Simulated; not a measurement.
A first try at cell relaxations under several functionals of O, space group Fd-3m, using the DFT code, driven from Python.

The script, `o_lattice.py`:
```python
'''How the lattice of O depends on the functional.'''

from dataclasses import dataclass
import warnings

import dft
import numpy as np


@dataclass(frozen=True)
class RunConfig:
    scf_tol: float = 1e-07
    force_tol: float = 0.01


settings = RunConfig()

def edges_and_angles(cell):
    cell = np.asarray(cell)
    a, b, c = np.linalg.norm(cell, axis=1)
    cosines = cell[1] @ cell[2] / (b * c), cell[0] @ cell[2] / (a * c), cell[0] @ cell[1] / (a * b)
    return (a, b, c, *np.degrees(np.arccos(cosines)))

warnings.simplefilter('ignore', dft.DeckWarning)

vectors = np.array([
    [0.0, 2.17085644, 2.17085644],
    [2.17085644, 0.0, 2.17085644],
    [2.17085644, 2.17085644, 0.0],
])
crystal = (
    dft.Lattice.of(vectors)
    .atom('O', [0.25, 0.25, 0.25])
    .atom('O', [0.0, 0.0, 0.0])
)

setup = (
    crystal.calculation()
    .basis(16 * dft.Ha)
    .occupations(dft.OccupationsMethod.FIXED)
    .kpoints(6)
    .scf(tolerance=settings.scf_tol)
    .relax(cell=True, force_tolerance=settings.force_tol, max_steps=40)
)

levels = [('blyp', 'd3bj'), ('r2scan', 'none'), ('lda', 'none')]
print('level            a       b       c    alpha   beta  gamma  V/atom  steps')
for name, dispersion in levels:
    seen = []
    run = setup.functional(name, dispersion=dispersion).session().plan()
    result = run.execute(on_event=lambda e: seen.append(e) if e['event'] == 'relax_step' else None)
    cell = result.lattice.cell_ang
    label = name if dispersion == 'none' else f'{name}+{dispersion}'
    print('{:13s} {:7.4f} {:7.4f} {:7.4f} {:6.2f} {:6.2f} {:6.2f}'.format(label, *edges_and_angles(cell)), f'{abs(np.linalg.det(cell)) / len(result.lattice.sites):7.3f} {len(seen):5d}')
```

```console
$ python o_lattice.py
level            a       b       c    alpha   beta  gamma  V/atom  steps
RunWarning: iter 1: σ=0 fill of 6 bands saw a band overlap (occupied 3.5320 eV > unoccupied 2.4286 eV) — on an unconverged iterate often a transient of an unconverged empty band; one that stands at the close is told there (band_overlap_at_count); if the run [...]
RunWarning: a fill by count may have filled part of one level: at k-index 0 the highest filled band, 1.736595 eV, and the lowest empty band, 1.736595 eV, stand 7.105e-15 eV apart, within the solve's uncertainty, 3.162e-4 eV. If they are one level, whatever [...]
RunWarning: the bands overlap at the fill by count (6 filled at each k-point of a channel): the highest filled level, 2.738150 eV at k-index 3, stands 1.0016 eV over the lowest empty one, 1.736595 eV at k-index 0, so that a fill of the lowest levels lies [...]
blyp+d3bj      3.1574  3.1574  3.1574  60.00  60.00  60.00  11.129     7
r2scan         3.0919  3.0919  3.0919  60.00  60.00  60.00  10.450     6
lda            3.0490  3.0490  3.0490  60.00  60.00  60.00  10.022     6
```
(Warnings from the package without file and line, shortened, repeats left out.)

The script ran to its end, but the result can't be trusted. Why?

The fault: fixed occupations, though the bands overlap at this level of theory. Mended:

```diff
--- before
+++ after
@@ -11,2 +11,4 @@
 class RunConfig:
+    occupations: str = 'fermi_dirac'
+    sigma: float = 0.1
     scf_tol: float = 1e-07
@@ -39,3 +41,3 @@
     .basis(16 * dft.Ha)
-    .occupations(dft.OccupationsMethod.FIXED)
+    .occupations(settings.occupations, width=settings.sigma)
     .kpoints(6)
```

The mended script runs so:

Running `python o_lattice.py` prints:
```text
level            a       b       c    alpha   beta  gamma  V/atom  steps
blyp+d3bj      3.1432  3.1432  3.1432  60.00  60.00  60.00  10.980     7
r2scan         3.0761  3.0761  3.0761  60.00  60.00  60.00  10.290     4
lda            3.0323  3.0323  3.0323  60.00  60.00  60.00   9.858     7
```

Notes:
- The cutoff lies under the one recommended for these potentials in some of the runs.
- Forces vanish by symmetry, so the ions can't move, and the end may be a saddle.
- BLYP and dispersion corrections can be off by several per cent in the lattices of metals, and by several GPa in the pressure at a fixed cell.
- For a metal this k-point mesh is coarse: on a finer one energies can move by several to tens of meV an atom and pressures by half a GPa or more, differences at one mesh by less.
- The program warned that this SCF threshold is loose for forces or stresses.
- Edges and angles are those of the cell as typed, here a primitive one, not of the conventional cell.
- No spin polarisation was allowed.
- This isn't the structure that O takes at ambient conditions.
- The script silences the warnings on its input, which a real study should read.
- Timing: 11 s on 1 thread of Arm Neoverse N1, on a shared host, peak memory 0.4 GiB.
